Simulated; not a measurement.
## What DFT gives for Cr2B

```
Cr B
1.0
    -2.63237    2.63237    2.19119
     2.63237   -2.63237    2.19119
     2.63237    2.63237   -2.19119
Cr B
4 2
Direct
  0.66700 0.16700 0.83400
  0.16700 0.33300 0.50000
  0.33300 0.83300 0.16600
  0.83300 0.66700 0.50000
  0.25000 0.25000 0.00000
  0.75000 0.75000 0.00000
```

Method: PBE, non-collinear spin; PAW, plane waves to 420 eV, 6×6×6 Γ-centred mesh, methfessel-paxton occupations (width 0.014 eV), atoms fixed.

The state carries no moments; the state need not be the lowest.

**Contacts.** B–B at 2.19 Å: least valence density 0.41 e/Å³ and ELF 0.58 there. Cr–B at 2.25 Å: least valence density 0.42 e/Å³ and ELF 0.36 there. Cr–Cr at 2.49 Å: least valence density 0.39 e/Å³ and ELF 0.39 there. Both are smooth PAW fields, read partly inside the augmentation spheres.
**Electronic structure.** It is a metal, with about 5.6 states/eV a cell as the mean within 0.25 eV of the Fermi level, mostly Cr d (94 %).
**Formation energy.** -0.33 eV an atom against the elements' usual phases (free molecules for gases, crystals otherwise, with no correction for O₂ or N₂), so it is bound against them; other compounds may still compete. Relaxing would lower it.
**Stress.** The pressure is -18.8 GPa (compression positive), so with the atoms held at these fractions the cell would first shrink.
**Charges.** Bader charges in e: Cr +0.52, B -1.04. In the mean Cr gives up most and B takes most.

Origin: a database entry at a rescaled volume. Caveats: the k mesh is coarse if the cell is a metal; atoms or cell far from equilibrium.

Timing: the run behind this (6 atoms in its input) took 46 s on 2 threads (processor not recorded). The program was a development build.
